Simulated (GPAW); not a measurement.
The system is SrFeO3.

```
Sr Fe O
1.0
     3.82881    0.00000    0.00000
     0.00000    3.82881    0.00000
     0.00000    0.00000    3.82881
Sr Fe O
1 1 3
Direct
  0.00000 0.00000 0.00000
  0.50000 0.50000 0.50000
  0.50000 0.50000 0.00000
  0.50000 0.00000 0.50000
  0.00000 0.50000 0.50000
```

The cell is a database's computed one.

Base run:

```yaml
Program: GPAW 26.7.0
Functional: PBEsol
Potentials_or_basis: PAW data sets generated in the run's folder for this functional
Cutoff: 800 eV
Basis: pw
k_mesh: 5 × 5 × 5
Occupations: fermi-dirac, width 0.05 eV
Spin: collinear spin, ferromagnetic start
Starting_moments: "[0.0, 3.0, 0.0, 0.0, 0.0] μB"
Hubbard_terms: Fe d U = 3 eV
```

Its results: band gap on the k mesh none (metal or under the smearing width); pressure 2.5 GPa; net moment 4.00 μB per cell; site moments Sr +0.01; Fe +3.60; O +0.07 μB.

Problem. After a change of settings the same cell gave: band gap on the k mesh none (metal or under the smearing width); pressure 7.2 GPa; net moment 4.25 μB per cell; site moments Sr +0.00; Fe +3.99; O +0.04 μB. Which change was it?
A. hubbard terms from Fe d U = 3 eV to Fe d U = 6 eV
B. hubbard terms from Fe d U = 3 eV to Fe d U = 4 eV
C. hubbard terms from Fe d U = 3 eV to none

Solution. A.

Caveats: a cell with one magnetic atom can't hold antiferromagnetic order, which such compounds often take.

Wall-clock times with 5 atoms in the input: PBEsol single point, 39 s; PBEsol+U single point (6 runs), 38 to 42 s each. They ran on one thread of Arm Neoverse V2. The times give a sense of scale, and aren't a controlled comparison. The hosts were shared with other jobs.
